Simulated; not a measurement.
**Ba2SrTi3O9: Electric field gradients**

The cell is a computed structure from the Materials Project (it need not be an observed phase), taken as it stands.

Space group Cmm2 (No. 35); a = 5.6444, b = 16.9095, c = 4.0980 Å.

| site | Wyckoff | site symmetry | x | y | z |
| --- | --- | --- | --- | --- | --- |
| Ba | 4e | m.. | 0.5000 | 0.8330 | 0.9950 |
| Sr | 2a | mm2 | 0.0000 | 0.0000 | 0.0048 |
| Ti4 | 4e | m.. | 0.5000 | 0.3353 | 0.5137 |
| Ti6 | 2b | mm2 | 0.5000 | 0.0000 | 0.5143 |
| O7 | 4e | m.. | 0.5000 | 0.3374 | 0.9645 |
| O9 | 2b | mm2 | 0.5000 | 0.0000 | 0.9644 |
| O10 | 8f | 1 | 0.2470 | 0.9183 | 0.4730 |
| O11 | 4c | ..2 | 0.7500 | 0.7500 | 0.4781 |

One atom of each set is listed; the run and its k-mesh use a cell of 15 atoms with edges of 8.91, 8.91, 4.10 Å.

All values are calculated (DFT, PBE, plane waves and PAW, scalar-relativistic, 420 eV cutoff, Γ-centred 4×4×5 k-points, Fermi–Dirac smearing 0.02 eV), not measured.

C_Q = eQV_zz/h, which is 24.18 MHz for Q = 1 b and V_zz = 10²¹ V/m²; η = (V_xx − V_yy)/V_zz.

135Ba: I = 3/2, Q = 153.0 mb; Sr-87: I = 9/2, Q = 305.0 mb; ⁴⁷Ti: I = 5/2, Q = 302.0 mb; 17O: I = 5/2, Q = -25.58 mb. Nuclear quadrupole moments: year-2017 set (Pyykkö).

```json
{"site": "Ba", "atoms": "2", "first shell": "12 O at 2.81–2.95 Å", "V_zz (10²¹ V/m²)": "1.17", "η": "0.16", "C_Q (MHz)": "4.33"}
{"site": "Sr", "atoms": "1", "first shell": "12 O at 2.75–2.93 Å", "V_zz (10²¹ V/m²)": "1.02", "η": "0.73", "C_Q (MHz)": "7.53"}
{"site": "Ti4", "atoms": "2", "first shell": "6 O at 1.85–2.25 Å", "V_zz (10²¹ V/m²)": "1.34", "η": "0.27", "C_Q (MHz)": "9.75"}
{"site": "Ti6", "atoms": "1", "first shell": "6 O at 1.84–2.25 Å", "V_zz (10²¹ V/m²)": "1.47", "η": "0.65", "C_Q (MHz)": "10.8"}
{"site": "O7", "atoms": "2", "first shell": "2 Ti at 1.85–2.25 Å, angle 178°; also 1 Sr at 2.75 Å, 3 Ba at 2.83–2.88 Å", "V_zz (10²¹ V/m²)": "1.59", "η": "0.23", "C_Q (MHz)": "-0.981"}
{"site": "O9", "atoms": "1", "first shell": "2 Ti at 1.84–2.25 Å, angle 180°; also 2 Ba at 2.83 Å, 2 Sr at 2.83 Å", "V_zz (10²¹ V/m²)": "1.35", "η": "0.47", "C_Q (MHz)": "-0.833"}
{"site": "O10", "atoms": "4", "first shell": "2 Ti at 1.98–1.99 Å, angle 170°; also 2 Sr at 2.75–2.93 Å, 2 Ba at 2.82–2.95 Å", "V_zz (10²¹ V/m²)": "2.45", "η": "0.12", "C_Q (MHz)": "-1.52"}
{"site": "O11", "atoms": "2", "first shell": "2 Ti at 2.02 Å, angle 172°; also 4 Ba at 2.81–2.91 Å", "V_zz (10²¹ V/m²)": "2.83", "η": "0.33", "C_Q (MHz)": "-1.75"}
```

At O7, O9, O10 and O11 V_zz points along the line of its two bonds (within 4°) in each case. At Ti4 and Ti6 V_zz points along its shortest bond, to O (within 2°) in each case.

Without spin–orbit coupling (the program notes it for Ba and Sr) the gradients can shift by some per cent, and by up to a factor of two, as the program warns.

The run took 42 s of wall time (42 s of CPU time) and 0.62 GiB at its peak, on 1 thread of Arm Neoverse V2 (aarch64; 8 cores open to the job, memory cap 2.5 GiB, no GPU), a shared host with a load of 0.2 a core.
